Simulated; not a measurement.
# SiO2 (P3_221): reference runs

How does SiO2 come out in PBE? The cell is run as given and disturbed.

Everything below comes from runs of the program. Logs are shortened: lines on timing, memory, paths and dates and some standing lists are left out, and cuts for length are marked.

### Step 1. Starting point

It takes space group P3_221 (No. 154, trigonal). Conventional cell: a = 4.917 Å, b = 4.917 Å, c = 5.432 Å, α = 90.00°, β = 90.00°, γ = 120.00°. Si (site symmetry 2) is surrounded by 4 O at 1.61 to 1.62 Å. O (site symmetry 1) is surrounded by 2 Si at 1.61 to 1.62 Å.

The cell comes from a database or a generator and needn't be the stable form of this composition.

### Step 2. Single point, PBE

The input, input.yaml:

```yaml
crystal:
  lattice:
    - [4.9165578074, 0.0, 0.0]
    - [-2.4582789037, 4.2578639604, 0.0]
    - [0.0, 0.0, 5.4316252501]
  atoms:
    - { symbol: Si, position: [0.46879823, 0.0, 0.6666666667] }
    - { symbol: Si, position: [0.53120177, 0.53120177, 0.0] }
    - { symbol: Si, position: [0.0, 0.46879823, 0.3333333333] }
    - { symbol: O, position: [0.73143979, 0.14453836, 0.4521804] }
    - { symbol: O, position: [0.85546164, 0.58690143, 0.1188470667] }
    - { symbol: O, position: [0.41309857, 0.26856021, 0.7855137333] }
    - { symbol: O, position: [0.26856021, 0.41309857, 0.2144862667] }
    - { symbol: O, position: [0.58690143, 0.85546164, 0.8811529333] }
    - { symbol: O, position: [0.14453836, 0.73143979, 0.5478196] }
hamiltonian:
  xc: pbe
  pseudopotentials: { kind: paw }
kpoints:
  mp_grid: { grid: [6, 6, 5] }
scf:
  occupations: { method: fermi_dirac, width: 0.05 }
output:
  forces: true
  stress: true
  eigenvalues: true
```

Potentials or basis: built-in PAW.

Started as:

```
$ dft run input.yaml --threads 4 --pin off --max-ram 11264MiB --backend cpu --events-out ev --progress --plain --runs-dir out
```

What it wrote:

```text
Warning: RAYON_NUM_THREADS=4 ignored (pool sized by the plan → 4); use --threads N
Engine: dft, x86_64-unknown-linux-gnu
Pseudopotentials: kind: paw
Pseudopotential: Si, paw, valence charge 4, recommended cutoff 420 eV (normal), Si.paw
Pseudopotential: O, paw, valence charge 6, recommended cutoff 420 eV (normal), O.paw
Functional definition: PBE
  parameter kappa = 0.804
  parameter beta = 0.06672455060314922
  exchange = pbe_x(kappa = kappa, mu = beta*pi^2/3)
  correlation = pbe_c(beta = beta)
Crystal: 9 atoms, lattice volume = 113.706 Å³
Basis set: ecut = 420 eV, 2209 PW (Γ), exchange–correlation on 72×72×80 points (8 copies of the dense FFT grid, shifted against one another)
Bands: 33, of which v1, the nominal top of the filled ones, is band 24 counted from 1 (23 counted from 0)
Symmetry: 6 space group operations
Space group: P3221 (ITA 154), of the structure as read, at distance tolerance 4.8e-5 Å
k-points: 27 of 180 (time reversal used)
Non-local potential: Si, projectors of the file, l = 0: 2, l = 1: 2, l = 2: 2
Non-local potential: O, projectors of the file, l = 0: 2, l = 1: 2, l = 2: 1
PAW form: soft (Blöchl's): semilocal exchange-correlation on the pseudo side does not see the compensation charge
PAW one-centre angular grid: Si, 110 points (default); XC on 64 Gauss nodes
PAW one-centre angular grid: O, 110 points (default); XC on 64 Gauss nodes
Initial density: superposition of atomic densities (neutral atoms: chi_scale 0, normalization atom), corrected by the library's trained network
Initial wavefunctions: pseudopotential atomic-orbital guess
Functional: x = pbe(κ = 0.804, μ = 0.2195149727645171), c = pbe(β = 0.06672455060314922)
SCF iter   1: F=—  HF=-5322.149360 eV  |F-HF|=—  |Δ(HF+E_count)|=         —  Δρ=1.32e-3  dr2=1.02e-3  ethr=1.77e-3  ⟨swp⟩=6.8  Hψ=4911  notcnv=0  defer=22
preconditioner: auto → Resta (q_TF=auto, 2.363 Å⁻¹)  ε∞=3.0  [insulator: Δε(μ)=5.944 eV  Ē_g=16.962 eV  σ=0.050 eV  W_gap=1.00  n_scr=22 (ndim 8)  ℏωp=24.1 eV  f_vac=0.112  D(μ)=0.00/eV (n_scr^D=0)  ε∞_Penn≈3.0]
SCF iter   2: F=—  HF=-5322.151487 eV  |F-HF|=—  |Δ(HF+E_count)|=   2.13e-3  Δρ=5.75e-4  dr2=1.25e-4  ethr=2.13e-6  ⟨swp⟩=2.6  Hψ=1837  notcnv=0  defer=42
SCF iter   3: F=—  HF=-5322.151962 eV  |F-HF|=—  |Δ(HF+E_count)|=   4.75e-4  Δρ=2.21e-4  dr2=2.79e-5  ethr=2.61e-7  ⟨swp⟩=2.0  Hψ=1237  notcnv=0  defer=21
automatic band count: iteration 3 solves 32 bands in place of 33: the levels show a gap, and the empty bands left out lie too high to hold charge; the band table lists the bands solved (type scf.n_extra_bands for more)
SCF iter   4: F=—  HF=-5322.152033 eV  |F-HF|=—  |Δ(HF+E_count)|=   7.16e-5  Δρ=3.90e-5  dr2=1.31e-6  ethr=5.81e-8  ⟨swp⟩=2.0  Hψ=1448  notcnv=0  defer=21
SCF iter   5: F=—  HF=-5322.152036 eV  |F-HF|=—  |Δ(HF+E_count)|=   2.61e-6  Δρ=1.08e-5  dr2=1.69e-7  ethr=2.73e-9  ⟨swp⟩=2.4  Hψ=1403  notcnv=0  defer=21
SCF iter   6: F=-5322.152037 eV  HF=-5322.152037 eV  |F-HF|=1.28e-8  |Δ(HF+E_count)|=   4.51e-7  Δρ=2.28e-6  dr2=4.89e-9  ethr=2.08e-10  ⟨swp⟩=9.4  Hψ=3956  notcnv=0
SCF 1 converged in 6 iterations: F = -5322.152037 eV  dr2 = 4.89e-9
SCF converged after 6 iterations
Free energy (F): -5322.152037 eV
Harris-Foulkes:  -5322.152037 eV  (|F-HF|=1.28e-8)
Internal energy: -5322.152037 eV  (E = F + TS)
E sigma→0 (E₀):  -5322.152037 eV
Fermi energy:    5.552089 eV
--- Per-component energies (eV) ---
  E_band       = -206.591194
  E_kinetic    = 1209.573457
  E_local      = -2955.461718  (includes V_loc(G=0)·N_el)
  E_nonlocal   = 361.078056
  E_hartree    = 1060.209160
  E_xc         = -613.385293
  E_vxc        = -712.054786  (∫ρ·V_xc dr)
  E_paw        = -2494.084194  (= ΣΔE_a)
  E_vpaw       = -230.160773  (= ΣTr[D̂ρ^β])
  E_aug_tail   = 0.015651  (compensation charges beyond the density's cutoff)
  E_ewald      = -1890.097155
  E_smearing   = -0.000000  (= −TS)
  E_closure    = 0.000000  (closes the sum)
  Σ components = -5322.152037   (vs F -5322.152037, Δ=0.00e0)
--- Forces (eV/Å), atoms counted from 1 ---
  atom   1  Si     0.05046736    -0.00000000    -0.00000000
  atom   2  Si    -0.02523368    -0.04370601    -0.00000000
  atom   3  Si    -0.02523368     0.04370601     0.00000000
  atom   4  O      0.13359575    -0.20501989    -0.14427982
  atom   5  O      0.11075456     0.21820726    -0.14427982
  atom   6  O     -0.24435031    -0.01318736    -0.14427982
  atom   7  O      0.11075456    -0.21820726     0.14427982
  atom   8  O      0.13359575     0.20501989     0.14427982
  atom   9  O     -0.24435031     0.01318736     0.14427982
  max |Σ_I F_I| component: 1.11e-16 eV/Å
--- Stress (GPa, compression-positive) ---
        5.621570       0.000000       0.000000
        0.000000       5.621570       0.000000
        0.000000       0.000000       5.429519
  P = ⅓ Tr σ = 5.5576 GPa (55.576 kbar)
--- Band table (eV; the first three rows and the last of 27) ---
  k-point 0: bands = ["-16.8913", "-15.3783", "-15.3783", "-14.7238", "-14.7006", "-14.7006", "-5.7105", "-5.7105", "-2.8966", "-2.8684", "-2.6860", "-2.6860", "-0.4189", "-0.4189", "-0.1794", "0.0541", "1.0276", "1.0276", "1.0542", "1.4911", "1.4911", "1.8153", "2.1904", "2.1904", "8.4399", "11.7883", "11.7883", "12.2276", "12.2276", "13.4474", "14.1198", "14.7028"]
  k-point 1: bands = ["-16.8138", "-15.8192", "-15.0020", "-14.7233", "-14.7112", "-14.6889", "-6.3737", "-4.8922", "-3.0536", "-2.9288", "-2.9049", "-2.3821", "-0.5042", "-0.2314", "-0.1286", "0.1866", "0.8438", "0.9507", "1.0173", "1.1257", "1.4755", "1.9134", "2.2277", "2.3757", "8.8329", "11.6068", "11.8195", "11.8548", "12.5565", "13.4260", "13.6763", "14.7589"]
  k-point 2: bands = ["-16.5895", "-16.2437", "-14.7806", "-14.7217", "-14.7181", "-14.6809", "-6.7475", "-4.0801", "-3.4359", "-3.0499", "-3.0259", "-2.1432", "-0.3526", "-0.1345", "-0.0879", "0.4034", "0.6013", "0.6706", "0.8062", "0.9861", "1.3262", "2.1534", "2.3723", "2.3800", "9.8084", "10.9520", "11.5887", "11.8845", "12.5930", "13.0440", "13.9011", "14.2770"]
  k-point 26: bands = ["-16.3037", "-15.7887", "-15.5738", "-14.8112", "-14.7750", "-14.7462", "-5.4008", "-4.9135", "-4.0211", "-2.7119", "-2.4677", "-2.4439", "-0.7461", "-0.3113", "-0.2834", "0.5315", "0.5607", "0.5951", "1.4274", "1.4298", "1.6018", "1.8239", "1.8720", "2.0644", "11.3842", "12.0559", "12.2344", "12.5475", "12.6748", "12.7307", "13.4662", "13.5962"]
```

It took 6.8 s on 4 threads of Intel Xeon Platinum 8259CL at 2.50GHz (Skylake/Cascade Lake), shared host; peak memory 0.46 GiB.

What came out:

| Property | Result |
| --- | --- |
| Free energy | -5322.1520 eV |
| Pressure | 5.6 GPa |
| Largest force | 0.284 eV/Å |
| Band gap on the k mesh | 5.95 eV, indirect (least direct gap 6.25 eV) |

Forces in eV/Å, atoms in the order of the input:
```
Si   0.050  0.000  0.000
Si  -0.025 -0.044  0.000
Si  -0.025  0.044  0.000
O    0.134 -0.205 -0.144
O    0.111  0.218 -0.144
O   -0.244 -0.013 -0.144
O    0.111 -0.218  0.144
O    0.134  0.205  0.144
O   -0.244  0.013  0.144
```

Levels at points of the mesh, in eV from the valence-band top:
```tsv
k point	band 22	band 23	band 24	band 25	band 26	band 27
(0.00, 0.00, 0.00)	-0.68	-0.30	-0.30	5.95	9.30	9.30
(0.00, -0.50, 0.00)	-0.76	-0.27	-0.03	8.21	8.95	9.65
```

Caveat: odd divisions of the mesh miss points on the zone boundary, where band edges often lie, so the gap on the mesh can be too wide; the pressure holds a Pulay correction of +0.6 GPa for the finite cutoff.

### Step 3. Single point, PBE (atoms moved at random, drawn with an rms of 0.05 Å)

The input, input.yaml:

```yaml
crystal:
  lattice:
    - [4.9165578074, 0.0, 0.0]
    - [-2.4582789037, 4.2578639604, 0.0]
    - [0.0, 0.0, 5.4316252501]
  atoms:
    - { symbol: Si, position: [0.462754, 0.000812, 0.658375] }
    - { symbol: Si, position: [0.54026, 0.531919, 0.008696] }
    - { symbol: Si, position: [-0.005143, 0.461675, 0.329746] }
    - { symbol: O, position: [0.729735, 0.145843, 0.454592] }
    - { symbol: O, position: [0.863879, 0.58409, 0.12448] }
    - { symbol: O, position: [0.405717, 0.257962, 0.784978] }
    - { symbol: O, position: [0.274773, 0.417218, 0.215315] }
    - { symbol: O, position: [0.591497, 0.867664, 0.878069] }
    - { symbol: O, position: [0.155002, 0.742492, 0.558096] }
hamiltonian:
  xc: pbe
  pseudopotentials: { kind: paw }
kpoints:
  mp_grid: { grid: [6, 6, 5] }
scf:
  occupations: { method: fermi_dirac, width: 0.05 }
output:
  forces: true
  stress: true
  eigenvalues: true
```

Potentials or basis: built-in PAW.

Started as:

```
$ dft run input.yaml --threads 4 --pin off --max-ram 11264MiB --backend cpu --events-out ev --progress --plain --runs-dir out
```

Run time: 14 s. Hardware: 4 threads of Intel Xeon Platinum 8259CL at 2.50GHz (Skylake/Cascade Lake), shared host; peak memory 0.6 GiB.

It converged, with:

```yaml
Free_energy: -5321.4434 eV
Pressure: 7.3 GPa
Largest_force: 6.687 eV/Å
Band_gap_on_the_k_mesh: 5.61 eV, indirect (least direct gap 5.81 eV)
```

Forces in eV/Å, atoms in the order of the input:
```
Si   2.496  1.390  2.817
Si  -1.177  0.831 -3.358
Si   2.017  1.071  3.061
O    0.896  0.312 -1.205
O   -1.423  0.997 -1.713
O   -0.861  2.505  1.683
O   -0.362 -0.408  0.866
O    1.334 -1.806  1.352
O   -2.920 -4.891 -3.503
```

Stress tensor (GPa, compression positive):
```
11.86  4.05  1.23
 4.05  4.49 -2.01
 1.23 -2.01  5.61
```

Levels at points of the mesh, in eV from the valence-band top:
```tsv
k point	band 22	band 23	band 24	band 25	band 26	band 27
(0.00, 0.00, 0.00)	-0.96	-0.52	-0.20	5.61	8.72	9.09
(0.00, -0.50, 0.00)	-0.93	-0.33	-0.27	7.75	8.67	9.41
(-0.50, 0.00, 0.00)	-0.89	-0.36	0.00	7.81	8.55	9.23
(-0.50, -0.50, 0.00)	-0.77	-0.37	-0.18	7.88	8.41	9.08
```

Caveat: odd divisions of the mesh miss points on the zone boundary, where band edges often lie, so the gap on the mesh can be too wide; the pressure holds a Pulay correction of +0.6 GPa for the finite cutoff. A k mesh can miss the band edges.
